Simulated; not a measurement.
Na3InCl6 — electrostatic potentials at the Na nuclei

Cell: a Materials Project structure (computed, not necessarily an observed phase).

Space group P-31c (No. 163); a = 6.8924, c = 12.3946 Å, γ = 120.00°.

```csv
site,Wyckoff,site symmetry,x,y,z
Na1,4f,3..,0.3333,0.6667,0.0394
Na3,2a,3.2,0.0000,0.0000,0.7500
In,2d,3.2,0.3333,0.6667,0.7500
Cl,12i,1,0.3630,0.0461,0.1283
```

One atom of each set is listed.

Method: Kohn–Sham DFT, r2SCAN, plane waves and PAW, scalar-relativistic, 500 eV cutoff, Γ-centred 5×5×3 k-points, Fermi–Dirac smearing 0.02 eV.

The potential at a nucleus is that of all electrons and the other nuclei. A higher potential binds the core electrons more strongly, so differences between sites of one element are the initial-state part of core-level shifts.

(1) Rank the Na sites by the potential at the nucleus, lowest first, and give each against the lowest.
A. Na1: 6 Cl at 2.75–2.91 Å
B. Na3: 6 Cl at 2.80 Å

## Answers

(1) B (0.00 V), A (0.22 V).

Time and hardware: the run behind this (20 atoms in its input) took 76 s of wall time on one thread of Intel Xeon Platinum 8488C (Sapphire Rapids). The host was shared, so the time is rough. The program was a development build.
